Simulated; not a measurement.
Crystal: MgTl.

```
Tl Mg
1.0
     3.62800    0.00000    0.00000
     0.00000    3.62800    0.00000
     0.00000    0.00000    3.62800
Tl Mg
1 1
Direct
  0.50000 0.50000 0.50000
  0.00000 0.00000 0.00000
```

| Quantity | Value |
| --- | --- |
| Program | unnamed code |
| Task | single point |
| Functional | PBE |
| Potentials or basis | all-electron LAPW, scalar-relativistic |
| Cutoff | 157 eV (chosen from the basis error) |
| Basis error allowed | 0.001 eV/atom |
| k mesh | 7 × 7 × 7 |
| Occupations | fermi-dirac, width 0.05 eV |
| Spin | no spin polarisation |

On this cell: pressure 1.3 GPa; largest force zero by symmetry; band gap on the k mesh none (metal or under the smearing width).

The same run follows on a disturbed copy (atoms moved at random, drawn with an rms of 0.05 Å):

```
Tl Mg
1.0
     3.62800    0.00000    0.00000
     0.00000    3.62800    0.00000
     0.00000    0.00000    3.62800
Tl Mg
1 1
Cartesian
  1.8074 1.8201 1.7981
  -0.0274 0.0247 0.0358
```

Problem. What does the disturbed cell give?

Solution. The energy (extrapolated to zero smearing) moves by +1.5 meV/atom; pressure 1.3 GPa; largest force 0.106 eV/Å; band gap on the k mesh none (metal or under the smearing width).

Forces in eV/Å, atoms in the order of the input:
```
Tl  -0.038  0.034  0.093
Mg   0.038 -0.034 -0.093
```

Of two timed runs behind this (PBE single point; inputs of 2 atoms), the shorter took 8 s of wall time and the longer 85 s, on one thread of Arm Neoverse N1. Launch command: `dft run input.yaml --threads 1 --pin off --max-ram 3072MiB --backend cpu --events-out ev --progress --plain --runs-dir out`. The hosts were shared, and the program was a development build.
